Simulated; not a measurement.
EuZn2Sb2: the effect of fixed moment

The system is EuZn2Sb2.

```
Eu Sb Zn
1.0
     4.51087    0.00000    0.00000
    -2.25543    3.90652    0.00000
     0.00000    0.00000    7.52255
Eu Sb Zn
1 2 2
Direct
  0.00000 0.00000 0.00000
  0.33333 0.66667 0.26743
  0.66667 0.33333 0.73257
  0.33333 0.66667 0.63850
  0.66667 0.33333 0.36150
```

The cell is a database's computed one.

Alike in all runs:

```yaml
Program: an electronic-structure code
Task: single point
Functional: PBE
Potentials_or_basis: built-in PAW
Cutoff: "420 eV (not typed: the program's choice for these potentials)"
k_mesh: 6 × 6 × 3
Occupations: fermi-dirac, width 0.05 eV
```

| fixed moment | spin | starting moments | energy over the lowest run (meV/atom) | pressure (GPa) | largest force (eV/Å) |
| --- | --- | --- | --- | --- | --- |
| 0 | collinear spin, program default start | - | 1464.7 | -0.5 | 0.31 |
| 1.8 | collinear spin, ferromagnetic start | [1.8, 0.0, 0.0, 0.0, 0.0] μB | 917.4 | 0.1 | 0.21 |
| 3.5 | collinear spin, ferromagnetic start | [3.5, 0.0, 0.0, 0.0, 0.0] μB | 663.3 | 2.0 | 0.18 |
| 5.2 | collinear spin, ferromagnetic start | [5.2, 0.0, 0.0, 0.0, 0.0] μB | 238.0 | 0.8 | 0.14 |
| 7 | collinear spin, ferromagnetic start | [7.0, 0.0, 0.0, 0.0, 0.0] μB | 0.0 | 0.8 | 0.16 |
| 8.8 | collinear spin, ferromagnetic start | [8.8, 0.0, 0.0, 0.0, 0.0] μB | 290.7 | 1.6 | 0.17 |
| 10.5 | collinear spin, ferromagnetic start | [10.5, 0.0, 0.0, 0.0, 0.0] μB | ? | ? | ? |
| 14 | collinear spin, ferromagnetic start | [14.0, 0.0, 0.0, 0.0, 0.0] μB | 2084.0 | 11.2 | 0.49 |

Question: What does the run with fixed moment 10.5 give?

Answer: Energy over the lowest run 737.1 meV/atom; pressure 4.0 GPa; largest force 0.19 eV/Å.

Worked out: A parabola through the other rows of the energy over the lowest run, of slope 269 meV/atom per unit of fixed moment there, gives 691.3 meV/atom, against the run's 737.1. The pressure follows no smooth curve through the other rows. A parabola through the other rows of the largest force, of slope 0.0484 eV/Å per unit of fixed moment there, gives 0.25 eV/Å, against the run's 0.19.

Caveats: the total moment is fixed, so each spin has its own Fermi level; the thresholds are loose for stress; a cell with one magnetic atom can't hold antiferromagnetic order, which such compounds often take (some runs).

Run times: 8 timed runs behind this (PBE single point; inputs of 5 atoms) needed 10 to 27 s of wall time each (median 14 s), on 2 threads of Arm Neoverse V2. Launch command: `dft run input.yaml --threads 2 --pin off --max-ram 5632MiB --backend cpu --events-out ev --progress --plain --runs-dir out`. The hosts were shared with other jobs. The program was a development build.
